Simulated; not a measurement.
Input and command of a calculation (plane waves; scalar-relativistic PAW potentials unless the input names others):

```yaml
crystal:
  lattice:
    - [0.0, 1.7592397973, 1.7592397973]
    - [1.7592397973, 0.0, 1.7592397973]
    - [1.7592397973, 1.7592397973, 0.0]
  atoms:
    - { symbol: Ni, position: [0.0, 0.0, 0.0], spin: 0.84 }
basis:
  ecutwfc: 420
kpoints:
  mp_grid: { grid: [20, 20, 20] }
hamiltonian:
  xc: pbe
scf:
  occupations: { method: gaussian, width: 0.1 }
  max_iter: 2
output:
  forces: true
  eigenvalues: true
  stress: true
magnetization:
  spin_polarized: true
```

```bash
dft run input.yaml --threads 4 --pin off --max-ram 8192MiB --backend cpu --events-out ev --progress --plain --runs-dir out
```

Abridged log:
```
Basis set: ecut = 420 eV, 181 PW (Γ), exchange–correlation on 36×36×36 points (8 copies of the dense FFT grid, shifted against one another)
Bands: 14, of which v1, the nominal top of the filled ones, is band 9 counted from 1 (8 counted from 0)
Symmetry: 48 space group operations
k-points: 256 of 8000
SCF iter   1: F=—  HF=-5839.021614 eV  |F-HF|=—  |Δ(HF+E_count)|=         —  Δρ=8.25e-2 (↑2.09e-2 ↓8.25e-2) dr2=6.94e-1  dr2_m=9.83e-2  M=0.876 μB ∫|m|=0.936 μB  β_m=0.30  ethr=3.10e-3  ⟨swp⟩=3.8  Hψ=74537  notcnv=0
Mixer restart at iter 1: flushing history
SCF iter   2: F=—  HF=-5838.861627 eV  |F-HF|=—  |Δ(HF+E_count)|=   1.60e-1  Δρ=4.06e-2 (↑4.06e-2 ↓3.81e-2) dr2=3.04e-1  dr2_m=5.03e-3  M=0.738 μB ∫|m|=0.804 μB  β_m=0.25  ethr=3.10e-3  ⟨swp⟩=4.0  Hψ=50602  notcnv=0
```

Task: Find the fault.

Result: The fault is too few SCF iterations (scf.max_iter: not typed → 2, the first being the value of the sound run). Setting it back cures it. The log, from which this was withheld above, says: «Error: did not converge after 2 iterations: dr2 = 3.04e-1 (threshold 1.00e-7), under the density mixer `msr1`, which `scf.mixing.algorithm: auto` chose by the deck's other keys (type `scf.mixing.algorithm: msr1` to keep it); raise `scf.max_iter`, which need not help a stalled SCF, or adjust the mixing (`scf.mixing`) or, under a smearing, its width (`scf.occupations.width` …» The run stopped without converging. A reference run on usual settings, whose relaxation ended at this geometry, converged, and the end of its own relaxation has pressure 0.01 GPa, largest force 0.000 eV/Å, no gap on the mesh.

The run took 6.2 s on 4 threads of AMD EPYC (Zen 3), on a shared host, peak memory 0.31 GiB.